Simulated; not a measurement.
Density of states of TiCd (P4/nmm, a = 2.907 Å, b = 2.907 Å, c = 9.089 Å, α = 90.00°, β = 90.00°, γ = 90.00°), in states per eV and primitive cell, averaged over bins of 0.5 eV. The calculation used DFT PBE, scalar-relativistic, plane waves, PAW.

Plane waves to 420 eV, a k mesh through Γ of 14×14×6 on the computed 4-atom cell and Gaussian smearing (0.10 eV); no spin polarisation.

The cell is relaxed at this level. The states (both spins) are summed by tetrahedra on a 21×21×9 mesh at the self-consistent density. Energies are bin centres; the table starts no lower than −8 eV and ends at 6 eV, or lower where the solved bands end.

It is a metal at this level.

```csv
E − E_F (eV),total,Ti 3d,Cd 5s,Ti 4s,Cd 4d
-7.80,0.87,0.00,0.24,0.04,0.58
-7.30,0.32,0.00,0.25,0.04,0.02
-6.80,0.31,0.01,0.24,0.03,0.02
-6.30,0.44,0.01,0.29,0.10,0.02
-5.80,0.61,0.02,0.37,0.17,0.03
-5.30,0.65,0.03,0.38,0.18,0.03
-4.80,0.69,0.04,0.38,0.20,0.03
-4.30,0.81,0.06,0.39,0.26,0.03
-3.80,0.94,0.10,0.40,0.32,0.03
-3.30,1.13,0.18,0.41,0.39,0.03
-2.80,1.34,0.33,0.39,0.45,0.03
-2.30,2.53,1.23,0.53,0.52,0.05
-1.80,2.59,1.64,0.27,0.43,0.03
-1.30,4.15,3.25,0.19,0.21,0.03
-0.80,4.31,3.17,0.13,0.11,0.02
-0.30,2.47,1.62,0.09,0.10,0.01
0.20,3.18,2.52,0.14,0.09,0.02
0.70,4.79,4.04,0.17,0.11,0.02
1.20,5.95,5.29,0.10,0.11,0.02
1.70,4.67,3.73,0.20,0.17,0.03
2.20,2.81,1.89,0.31,0.12,0.02
2.70,5.55,4.75,0.21,0.15,0.01
```

The columns after the total are the main Löwdin projections on the occupied valence shells of the potentials; 2 others are left out. The rest of the total lies in those, in shells that are empty in the free atom, which aren't projected, and between the atoms.

Time and hardware: 3 timed runs behind this (inputs of 2 to 4 atoms) needed 5.6 to 81 s of wall time each, on 1 to 4 threads (processor not recorded). For example: PBE single point, 81 s on one thread. Launch command of the longest: `dft run input.yaml --threads 1 --pin off --max-ram 2560MiB --backend cpu --events-out ev --progress --plain --runs-dir out`. The program was a development build.
